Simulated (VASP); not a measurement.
Here is a VASP 6.6.1 calculation.

Contents of INCAR:

```
PREC = Accurate
ENCUT = 450
EDIFF = 1E-7
ISMEAR = 0
SIGMA = 0.02
LREAL = F
LASPH = T
NELM = 80
ALGO = Fast
ISIF = 2
LWAVE = F
LCHARG = T
GGA = PE
LELF = T
LVHAR = T
```

KPOINTS

```
regular mesh
0
Gamma
  5 5 5
```

Contents of POSCAR:

```
InTe
1.0
    0.0000000000      3.0800000000      3.0800000000
    3.0800000000      0.0000000000      3.0800000000
    3.0800000000      3.0800000000      0.0000000000
Te In
1 1
Direct
    0.5000000000      0.5000000000      0.5000000000
    0.0000000000      0.0000000000      0.0000000000
```

Potentials or basis: VASP PAW PBE potentials, release 64 (Te_GW, In_d_GW).

The run is started by

```console
$ cat potpaw_PBE.64/Te_GW/POTCAR potpaw_PBE.64/In_d_GW/POTCAR > POTCAR
$ mpirun -np 1 vasp_std > vasp.out
```

(1) Estimate the band gap on the k mesh.

(2) What does it give for the pressure?

Answers

(1) none (metal or under the smearing width).

(2) 2.2 GPa.

The PBE single point behind this (2 atoms in its input) took 36 s (wall time) on one MPI rank of Intel Xeon Platinum 8375C (Ice Lake). The host was shared, so the time is rough.
